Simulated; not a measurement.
A plane-wave DFT run (scalar-relativistic PAW potentials unless the input names others): input and command.

```yaml
crystal:
  lattice:
    - [3.7241988448, 0.0, -0.0277999322]
    - [0.0, 3.7440298654, 0.0]
    - [-1.8085972212, 0.0, 6.615080438]
  atoms:
    - { symbol: Ta, position: [0.646365686, 0.0, 0.7921547345] }
    - { symbol: Ta, position: [0.353634314, 0.0, 0.2078452655] }
    - { symbol: O, position: [0.650545214, 0.5, 0.7990690524] }
    - { symbol: O, position: [0.349454786, 0.5, 0.2009309476] }
    - { symbol: O, position: [0.1855020193, 0.0, 0.8702948231] }
    - { symbol: O, position: [0.8144979807, 0.0, 0.1297051769] }
    - { symbol: O, position: [0.5, 0.0, 0.5] }
basis:
  ecutwfc: 420
kpoints:
  mp_grid: { grid: [6, 6, 3] }
hamiltonian:
  xc: pbesol
scf:
  occupations: { method: gaussian, width: 0.05 }
output:
  forces: true
  eigenvalues: true
  stress: true
```

```bash
dft run input.yaml --threads 2 --pin off --max-ram 5120MiB --backend cpu --events-out ev --progress --plain --runs-dir out
```

Abridged log:
```
Basis set: ecut = 420 eV, 1805 PW (Γ), exchange–correlation on 50×54×96 points (8 copies of the dense FFT grid, shifted against one another)
Bands: 35, of which v1, the nominal top of the filled ones, is band 28 counted from 1 (27 counted from 0)
Symmetry: 4 space group operations
k-points: 40 of 108
SCF iter   1: F=—  HF=-22424.238053 eV  |F-HF|=—  |Δ(HF+E_count)|=         —  Δρ=1.68e-2  dr2=2.12e-1  ethr=1.77e-3  ⟨swp⟩=5.9  Hψ=5902  notcnv=0
SCF iter   2: F=—  HF=-22424.188647 eV  |F-HF|=—  |Δ(HF+E_count)|=   4.94e-2  Δρ=3.84e-3  dr2=8.90e-3  ethr=3.78e-4  ⟨swp⟩=2.0  Hψ=2551  notcnv=0  defer=64
SCF iter   3: F=—  HF=-22424.187189 eV  |F-HF|=—  |Δ(HF+E_count)|=   1.46e-3  Δρ=1.52e-3  dr2=1.41e-3  ethr=1.59e-5  ⟨swp⟩=2.0  Hψ=2080  notcnv=0  defer=24
automatic band count: iteration 3 solves 34 bands in place of 35: the levels show a gap, and the empty bands left out lie too high to hold charge; the band table lists the bands solved (type scf.n_extra_bands for more)
SCF iter   4: F=—  HF=-22424.187294 eV  |F-HF|=—  |Δ(HF+E_count)|=   1.05e-4  Δρ=6.79e-4  dr2=4.03e-4  ethr=2.51e-6  ⟨swp⟩=2.1  Hψ=2193  notcnv=0  defer=24
SCF iter   5: F=—  HF=-22424.187230 eV  |F-HF|=—  |Δ(HF+E_count)|=   6.37e-5  Δρ=1.52e-4  dr2=2.41e-5  ethr=7.19e-7  ⟨swp⟩=2.0  Hψ=2074  notcnv=0  defer=24
SCF iter   6: F=—  HF=-22424.186818 eV  |F-HF|=—  |Δ(HF+E_count)|=   4.12e-4  Δρ=7.68e-5  dr2=6.35e-6  ethr=4.30e-8  ⟨swp⟩=2.4  Hψ=2347  notcnv=0  defer=24
SCF iter   7: F=—  HF=-22424.186820 eV  |F-HF|=—  |Δ(HF+E_count)|=   1.42e-6  Δρ=3.62e-5  dr2=1.59e-6  ethr=1.13e-8  ⟨swp⟩=2.0  Hψ=2002  notcnv=0  defer=24
SCF iter   8: F=—  HF=-22424.186821 eV  |F-HF|=—  |Δ(HF+E_count)|=   1.61e-6  Δρ=1.50e-5  dr2=2.69e-7  ethr=2.83e-9  ⟨swp⟩=2.0  Hψ=2047  notcnv=0  defer=24
SCF iter   9: F=-22424.186822 eV  HF=-22424.186822 eV  |F-HF|=7.17e-8  |Δ(HF+E_count)|=   5.47e-7  Δρ=4.36e-6  dr2=2.35e-8  ethr=1.79e-10  ⟨swp⟩=7.5  Hψ=5420  notcnv=0
SCF 1 converged in 9 iterations: F = -22424.186822 eV  dr2 = 2.35e-8
SCF converged after 9 iterations
Free energy (F): -22424.186822 eV
Harris-Foulkes:  -22424.186822 eV  (|F-HF|=7.17e-8)
Internal energy: -22424.186822 eV  (E = F + TS)
E sigma→0 (E₀):  -22424.186822 eV
Fermi energy:    8.768884 eV
--- Forces (eV/Å), atoms counted from 1 ---
  atom   1  Ta    -0.02209761     0.00000000    -1.63627359
  atom   2  Ta     0.02209761     0.00000000     1.63627359
  atom   3  O      0.00665103     0.00000000     0.20966147
  atom   4  O     -0.00665103     0.00000000    -0.20966147
  atom   5  O     -0.00018542     0.00000000     0.62610701
  atom   6  O      0.00018542     0.00000000    -0.62610701
  atom   7  O      0.00000000     0.00000000     0.00000000
--- Stress (GPa, compression-positive) ---
       15.728455       0.000000      -0.112372
        0.000000      27.289087       0.000000
       -0.112372       0.000000      -2.942864
  P = ⅓ Tr σ = 13.3582 GPa (133.582 kbar)
```

Apart from outputs and empty bands, the input differs from a reference run on usual settings in kpoints.mp_grid.grid: [8, 8, 4] → [6, 6, 3]. The reference, at the same geometry (not necessarily relaxed), gave pressure 13.36 GPa, largest force 1.627 eV/Å, gap on the mesh 2.39 eV. This run converged in 9 SCF iterations (reference: 9) with an energy at zero smearing 0.07 meV/atom above the reference's, pressure 13.36 GPa, largest force 1.636 eV/Å, gap on the mesh 2.40 eV. Its k mesh is looser than usual, yet energy, pressure and forces hardly moved.

The run took 1.4 s on 2 threads of AMD EPYC 9R45 96-Core Processor (Zen 5) (shared host), peak memory 0.46 GiB.